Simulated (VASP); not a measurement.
# Si (Pm-3m) in VASP: single point with LDA

Aim: the single point of Si with LDA.

Program: VASP 6.6.1. These are calculated values, not measurements. Logs are shortened: lines on timing, memory, paths and dates and some standing lists are left out, and cuts for length are marked.

## 1. The cell of the first run

It takes space group Pm-3m (No. 221, cubic). Conventional cell: a = 2.407 Å, b = 2.407 Å, c = 2.407 Å, α = 90.00°, β = 90.00°, γ = 90.00°. Within 3.2 Å of Si (site symmetry m-3m) lie 6 Si at 2.41 Å.

## 2. Single point, LDA

INCAR reads:

```
ALGO = Normal
EDIFF = 1E-6
ENCUT = 520
GGA = CA
ISIF = 2
ISMEAR = 0
LASPH = True
LCHARG = True
LELF = True
LREAL = False
LVHAR = True
LWAVE = False
NBANDS = 8
NELM = 80
PREC = Accurate
SIGMA = 0.15
```

KPOINTS reads:

```
k-points
0
Gamma
  24 24 24
```

POSCAR reads:

```
Si
1.0
   -0.8024985404      1.6049970808      1.6049970808
    1.6049970808     -0.8024985404      1.6049970808
    1.6049970808      1.6049970808     -0.8024985404
Si
1
Direct
    0.0000000000      0.0000000000      0.0000000000
```

Potentials or basis: VASP PAW LDA potentials, release 64 (Si).

Launch:

```console
$ cat potpaw_LDA.64/Si/POTCAR > POTCAR
$ mpirun -np 1 vasp_std > vasp.out
```

OUTCAR:

```text
EDIFF = 1E-6
   ENCUT = 520
   GGA = CA
   ISIF = 2
   ISMEAR = 0
   LASPH = True
   LREAL = False
   NELM = 80
   PREC = Accurate

 ion  position               nearest neighbor table
   1  0.000  0.000  0.000-

  LATTYP: Found a simple cubic cell.
 ALAT       =     2.4074956212

  Lattice vectors:

 A1 = (  -0.8024985404,   1.6049970808,   1.6049970808)
 A2 = (   1.6049970808,  -0.8024985404,   1.6049970808)
 A3 = (   1.6049970808,   1.6049970808,  -0.8024985404)

Analysis of symmetry for initial positions (statically):
=====================================================================
 Subroutine PRICEL returns:
 Original cell was already a primitive cell.

 Routine SETGRP: Setting up the symmetry group for a
 simple cubic supercell.

 Subroutine GETGRP returns: Found 48 space group operations
 (whereof 48 operations were pure point group operations)
 out of a pool of 48 trial point group operations.

The static configuration has the point symmetry O_h .

Analysis of symmetry for dynamics (positions and initial velocities):
=====================================================================
 Subroutine PRICEL returns:
 Original cell was already a primitive cell.

 Routine SETGRP: Setting up the symmetry group for a
 simple cubic supercell.

 Subroutine GETGRP returns: Found 48 space group operations
 (whereof 48 operations were pure point group operations)
 out of a pool of 48 trial point group operations.

The dynamic configuration has the point symmetry O_h .

 Subroutine INISYM returns: Found 48 space group operations
 (whereof 48 operations are pure point group operations),
 and found     1 'primitive' translations

----------------------------------------------------------------------------------------

                                     Primitive cell

  volume of cell :      13.9539

  direct lattice vectors                    reciprocal lattice vectors
    -0.802498540  1.604997081  1.604997081    -0.138456465  0.276912930  0.276912930
     1.604997081 -0.802498540  1.604997081     0.276912930 -0.138456465  0.276912930
     1.604997081  1.604997081 -0.802498540     0.276912930  0.276912930 -0.138456465

  length of vectors
     2.407495621  2.407495621  2.407495621     0.415369395  0.415369395  0.415369395

  position of ions in fractional coordinates (direct lattice)
     0.000000000  0.000000000  0.000000000

  ion indices of the primitive-cell ions
   primitive index   ion index
                 1           1

----------------------------------------------------------------------------------------

 KPOINTS: k-points

Automatic generation of k-mesh.
 Grid dimensions read from file:
 generate k-points for:   24   24   24

 Generating k-lattice:

  Cartesian coordinates                     Fractional coordinates (reciprocal lattice)
    -0.005769019  0.011538039  0.011538039     0.041666667  0.000000000  0.000000000
     0.011538039 -0.005769019  0.011538039     0.000000000  0.041666667  0.000000000
     0.011538039  0.011538039 -0.005769019     0.000000000  0.000000000  0.041666667

  Length of vectors
     0.017307058  0.017307058  0.017307058

  Shift w.r.t. Gamma in fractional coordinates (k-lattice)
     0.000000000  0.000000000  0.000000000

 Subroutine IBZKPT returns following result:
 ===========================================

 Found    455 irreducible k-points:

 Following reciprocal coordinates:
            Coordinates               Weight
  0.000000  0.000000  0.000000      1.000000
  0.041667  0.000000  0.000000      6.000000
  0.083333  0.000000  0.000000      6.000000
  0.125000  0.000000  0.000000      6.000000
  0.166667  0.000000  0.000000      6.000000
  0.208333  0.000000  0.000000      6.000000
[... 16 lines left out ...]
  0.416667  0.041667  0.000000     24.000000
  0.458333  0.041667  0.000000     24.000000
 [... further k-points ...]
   k-points           NKPTS =    455   k-points in BZ     NKDIM =    455   number of bands    NBANDS=      8
   number of dos      NEDOS =    301   number of ions     NIONS =      1
   total plane-waves  NPLWV =   5832
   dimension x,y,z NGX =    18 NGY =   18 NGZ =   18
   dimension x,y,z NGXF=    36 NGYF=   36 NGZF=   36
   ions per type =               1
   NGX,Y,Z   is equivalent  to a cutoff of  12.43, 12.43, 12.43 a.u.
   NGXF,Y,Z  is equivalent  to a cutoff of  24.86, 24.86, 24.86 a.u.
 SYSTEM =  unknown system
   PREC   = accura    normal or accurate (medium, high low for compatibility)
   ISTART =      0    job   : 0-new  1-cont  2-samecut
   ICHARG =      2    charge: 1-file 2-atom 10-const
   ISPIN  =      1    spin polarized calculation?
   LNONCOLLINEAR =      F non collinear calculations
   LSORBIT =      F    spin-orbit coupling
   LASPH  =      T    aspherical Exc in radial PAW
   ENCUT  =  520.0 eV  38.22 Ry    6.18 a.u.   4.48  4.48  4.48*2*pi/ulx,y,z
   NELM   =     80;   NELMIN=  2; NELMDL= -5     # of ELM steps
   EDIFF  = 0.1E-05   stopping-criterion for ELM
   LREAL  =      F    real-space projection
   EDIFFG = 0.1E-04   stopping-criterion for IOM
   NSW    =      0    number of steps for IOM
   IBRION =     -1    ionic relax: 0-MD 1-quasi-New 2-CG
   NFREE  =      0    steps in history (QN), initial steepest desc. (CG)
   ISIF   =      2    stress and relaxation
   ISYM   =      2    0-nonsym 1-usesym 2-fastsym
   POTIM  = 0.5000    time-step for ionic-motion
   TEBEG  =    0.0;   TEEND  =   0.0 temperature during run
   PSTRESS=    0.0 pullay stress
   NELECT =       4.0000    total number of electrons
   NUPDOWN=      -1.0000    fix difference up-down
   EMIN   =  10.00;   EMAX   =-10.00  energy-range for DOS
   EFERMI =   0.00;   METHOD = LEGACY
   ISMEAR =     0;   SIGMA  =   0.15  broadening in eV -4-tet -1-fermi 0-gaus
   EFERMI_NEDOS =   21; number of points for ismear=-14 and -15
   IALGO  =     38    algorithm
   IMIX   =      4    mixing-type and parameters
     AMIX     =   0.40;   BMIX     =  1.00
     AMIX_MAG =   1.60;   BMIX_MAG =  1.00
  volume/ion in A,a.u.               =      13.95        94.17
  Fermi-wavevector in a.u.,A,eV,Ry     =   1.079434  2.039834 15.853198  1.165177
  Thomas-Fermi vector in A             =   2.215399
   LORBIT       =      0    0 simple, 1 ext, 2 COOP (PROOUT), +10 PAW based schemes
   GGA     = CA    functional components
   LHFCALC =     F    Hartree Fock is set to
   AEXX    =    0.0000 exact exchange contribution
   IVDW    =     0    specifies the selected vdW correction
   LEPSILON=     F    determine dielectric tensor
   LRPA    =     F    only Hartree local field effects (RPA)
 non-spin polarized calculation
 Gauss-broadening in eV      SIGMA  =   0.15
  energy-cutoff  :      520.00
  volume of cell :       13.95
 maximum number of plane-waves:       389
 NGX is ok and might be reduce to    18
   NGX =  9   NGY =  9   NGZ =  9

 number of electron       4.0000001 magnetization

 Free energy of the ion-electron system (eV)
  ---------------------------------------------------
  ext. energy  EPLUGINS =         0.00000000
  ---------------------------------------------------
  free energy    TOTEN  =        -5.60828905 eV

  energy without entropy =       -5.60392293  energy(sigma->0) =       -5.60610599

 E-fermi :  10.1626     XC(G=0): -11.3062

 val. band max:       10.1596064510   @ k =   0.2917   0.2917   0.2500
 cond. band min:      10.1850068626   @ k =   0.2500   0.1667   0.1667
 fundamental gap:      0.0254004116
 Fermi energy:        10.1626355778

 k-point     1 :       0.0000    0.0000    0.0000
  band No.  band energies     occupation
      1      -4.3065      2.00000
      2      17.6724      0.00000
      3      17.6724      0.00000
      4      18.8062      0.00000
      5      18.8062      0.00000
      6      18.8062      0.00000
      7      27.6833      0.00000
      8      36.7654      0.00000

 k-point     2 :       0.0417    0.0000    0.0000
  band No.  band energies     occupation
      1      -4.2637      2.00000
      2      16.6008      0.00000
      3      17.7071      0.00000
      4      18.8414      0.00000
      5      18.8414      0.00000
      6      19.8164      0.00000
      7      27.8338      0.00000
      8      36.4479      0.00000

 k-point     3 :       0.0833    0.0000    0.0000
  band No.  band energies     occupation
      1      -4.1354      2.00000
      2      15.0942      0.00000
      3      17.8105      0.00000
      4      18.9467      0.00000
      5      18.9467      0.00000
      6      21.1286      0.00000
      7      28.2919      0.00000
      8      35.6212      0.00000

 k-point     4 :       0.1250    0.0000    0.0000
  band No.  band energies     occupation
      1      -3.9218      2.00000
      2      13.5628      0.00000
      3      17.9806      0.00000
      4      19.1220      0.00000
      5      19.1220      0.00000
      6      22.3155      0.00000
      7      29.0629      0.00000
      8      34.5140      0.00000

 k-point     5 :       0.1667    0.0000    0.0000
  band No.  band energies     occupation
      1      -3.6236      2.00000
      2      12.0506      0.00000
      3      18.2137      0.00000
      4      19.3667      0.00000
      5      19.3667      0.00000
      6      23.3388      0.00000
      7      30.1151      0.00000
      8      33.2880      0.00000
[... 177 lines left out ...]
 k-point    22 :       0.3750    0.0417    0.0000
  band No.  band energies     occupation
      1      -0.8720      2.00000
      2       5.3034      2.00000
      3      19.2538      0.00000
      4      21.5858      0.00000
      5      22.0604      0.00000
      6      26.4944      0.00000
      7      27.4684      0.00000
      8      27.8784      0.00000

 k-point    23 :       0.4167    0.0417    0.0000
  band No.  band energies     occupation
      1      -0.1211      2.00000
      2       4.1738      2.00000
      3      19.6448      0.00000
      4      22.1476      0.00000
      5      22.5670      0.00000
      6      25.7401      0.00000
      7      26.5527      0.00000
      8      28.3706      0.00000

 k-point    24 :       0.4583    0.0417    0.0000
  band No.  band energies     occupation
      1       0.6309      2.00000
      2       3.1942      2.00000
      3      19.9264      0.00000
      4      22.6424      0.00000
      5      23.0465      0.00000
      6      25.0341      0.00000
      7      25.8444      0.00000
      8      28.8456      0.00000

 [... further k-points ...]
[... 5 lines left out ...]
  --------------------------------------------------------------------------------------
  -------------------------------------------------------------------------------------
  Total        1.4010137      1.4010137      1.4010137      0.0000000      0.0000000     -0.0000000
  in kB      160.8630992    160.8630992    160.8630992      0.0000000      0.0000000     -0.0000000
  external PRESSURE =     160.8630992 kB  Pullay stress =       0.0000000 kB

 VOLUME and BASIS-vectors are now :
 -----------------------------------------------------------------------------
  energy-cutoff  :      520.00
  volume of cell :       13.95
      direct lattice vectors                 reciprocal lattice vectors
    -0.802498540  1.604997081  1.604997081    -0.138456465  0.276912930  0.276912930
     1.604997081 -0.802498540  1.604997081     0.276912930 -0.138456465  0.276912930
     1.604997081  1.604997081 -0.802498540     0.276912930  0.276912930 -0.138456465

 POSITION                                       TOTAL-FORCE (eV/Angst)
 -----------------------------------------------------------------------------------
      0.00000      0.00000      0.00000        -0.000000      0.000000     -0.000000
 -----------------------------------------------------------------------------------
    total drift:                                0.000000      0.000000      0.000000

  FREE ENERGIE OF THE ION-ELECTRON SYSTEM (eV)
  ---------------------------------------------------
  free  energy   TOTEN  =        -5.6082890532 eV

  energy  without entropy=       -5.6039229332  energy(sigma->0) =       -5.60610599
```

It took 11 s on 1 thread of Intel Xeon 6975P-C (Granite Rapids), shared host; peak memory 0.14 GiB.

Results:

* Free energy: -5.6083 eV
* Pressure: 16.1 GPa
* Band gap on the k mesh: zero (band 2 reaches 17.67 eV, above the bottom of band 3 at 7.03 eV)

Levels at points of the mesh, in eV from the Fermi level:
| k point | band 1 | band 2 | band 3 | band 4 | band 5 | band 6 |
| --- | --- | --- | --- | --- | --- | --- |
| (0.00, 0.00, 0.00) | -14.47 | 7.51 | 7.51 | 8.64 | 8.64 | 8.64 |
| (0.50, 0.00, 0.00) | -9.14 | -7.52 | 10.43 | 12.67 | 12.67 | 15.35 |
| (0.50, 0.50, 0.00) | -3.29 | -3.29 | -3.13 | 0.82 | 16.64 | 18.28 |
| (0.50, 0.50, 0.50) | 0.71 | 0.71 | 0.71 | 4.89 | 4.89 | 4.89 |
